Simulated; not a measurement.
Ga2Pt, DFT, PBEsol, PAW with the program's default frozen-core files, scalar-relativistic, on 1 thread of Arm Neoverse V1 (shared host).

Command: `dft run input.yaml --threads 1 --pin off --max-ram 3072MiB --backend cpu --events-out ev --progress --plain --runs-dir out`

```yaml
crystal:
  lattice:
    - [0.0, 2.9555, 2.9555]
    - [2.9555, 0.0, 2.9555]
    - [2.9555, 2.9555, 0.0]
  atoms:
    - { symbol: Ga, position: [0.25, 0.25, 0.25] }
    - { symbol: Ga, position: [0.75, 0.75, 0.75] }
    - { symbol: Pt, position: [0.0, 0.0, 0.0] }
kpoints:
  mp_grid: { grid: [11, 11, 11] }
scf:
  occupations: { method: fermi_dirac, width: 0.05 }
hamiltonian:
  xc: pbesol
  pseudopotentials: { kind: paw }
output:
  forces: true
  stress: true
  write_density: true
  write_potential: true
  elf: true
  volumetric_format: npy
relax:
  f_tol: 0.005
  max_steps: 50
  cell: {}
```

(1) How large is the problem that the program sets up?

(2) About how long does it take?

## Answers

(1) 56 irreducible k-points, 965 plane waves at Γ, 27 bands.

(2) 15 s of wall time for 19 SCF iterations over 3 geometries. Times on shared machines scatter by tens of per cent.
